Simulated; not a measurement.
# KCoF3 (Pm-3m): equation of state

The task here is to estimate one member of a computed series from the others.

Method: DFT PBE, scalar-relativistic, plane waves, PAW.

Spin polarisation is switched off on purpose; where the compound carries moments, volume, stiffness and gap are then not the real material's.

## The starting structure

The structure is cubic, space group Pm-3m (No. 221). The conventional cell has a = 4.007 Å, b = 4.007 Å, c = 4.007 Å, α = 90.00°, β = 90.00°, γ = 90.00°. Around K (site symmetry m-3m) lie 12 F at 2.83 Å. Co (site symmetry m-3m) is surrounded by 6 F at 2.00 Å. F (site symmetry 4/mmm) is surrounded by 2 Co at 2.00 Å and 4 K at 2.83 Å.

As a file:

```cif
data_structure
_symmetry_space_group_name_H-M 'Pm-3m'
_symmetry_Int_Tables_number 221
_cell_length_a 4.0071
_cell_length_b 4.0071
_cell_length_c 4.0071
_cell_angle_alpha 90.000
_cell_angle_beta 90.000
_cell_angle_gamma 90.000
_cell_volume 64.34
loop_
_atom_site_label
_atom_site_type_symbol
_atom_site_symmetry_multiplicity
_atom_site_Wyckoff_symbol
_atom_site_fract_x
_atom_site_fract_y
_atom_site_fract_z
_atom_site_occupancy
K1 K 1 a 0.00000 0.00000 0.00000 1
Co1 Co 1 b 0.50000 0.50000 0.50000 1
F1 F 3 c 0.00000 0.50000 0.50000 1
```

This cell comes from an earlier session at PBE: 12.868 Å³/atom at 0.02 GPa, on a 8×8×8 mesh.

Volume factors to run: 0.980, 1.020, 0.960, 1.040.

Set-up of the first run:

Input file input.yaml:

```yaml
crystal:
  lattice:
    - [3.9801838928, 0.0, 0.0]
    - [0.0, 3.9801838928, 0.0]
    - [0.0, 0.0, 3.9801838928]
  atoms:
    - { symbol: K, position: [0.0, 0.0, 0.0] }
    - { symbol: Co, position: [0.5, 0.5, 0.5] }
    - { symbol: F, position: [0.0, 0.5, 0.5] }
    - { symbol: F, position: [0.5, 0.0, 0.5] }
    - { symbol: F, position: [0.5, 0.5, 0.0] }
basis:
  ecutwfc: 420
  ecutrho_ratio: 4
kpoints:
  mp_grid: { grid: [8, 8, 8] }
hamiltonian:
  xc: pbe
scf:
  occupations: { method: gaussian, width: 0.05 }
output:
  forces: true
  stress: true
  eigenvalues: true
```

The run is started by

```sh
$ dft run input.yaml --threads 1 --pin off --max-ram 2560MiB --backend cpu --events-out ev --progress --plain --runs-dir out
```

Among the steps run: At 0.980 of the relaxed volume; At 1.020 of the relaxed volume; At 0.960 of the relaxed volume; Scaling the volume by 1.040.

One of the session's tables, all rows but one given; the rest of the session is left out.

It belongs to the step «The fit». 

| volume (Å³/atom) | energy (meV/atom) | pressure (GPa) |
| --- | --- | --- |
| 12.353 | 5.79 | 3.74 |
| 12.611 | ? | ? |
| 12.868 | 0.00 | 0.02 |
| 13.125 | 1.27 | -1.55 |
| 13.383 | 4.90 | -2.94 |

**Question.** Estimate the row for volume (Å³/atom) = 12.611.

Worked estimate for «energy (meV/atom)». A straight line through the neighbours (12.353, 5.79) and (12.868, 0.00) gives 5.79 + (0.00 − 5.79) × (12.611 − 12.353) / (12.868 − 12.353) = 2.89; a parabola fitted to 3 rows on both sides gives 1.50.

The run gave: energy (meV/atom): 1.42; pressure (GPa): 1.77. In «energy (meV/atom)» the line misses by +1.47 and the parabola by +0.08.

Run times: 5 of the runs behind this (inputs of 5 atoms) took 6.7 s to 1.7 min of wall time each (median 7 s), on one thread of AMD EPYC (Zen 3). The hosts were shared, and the program was a development build.
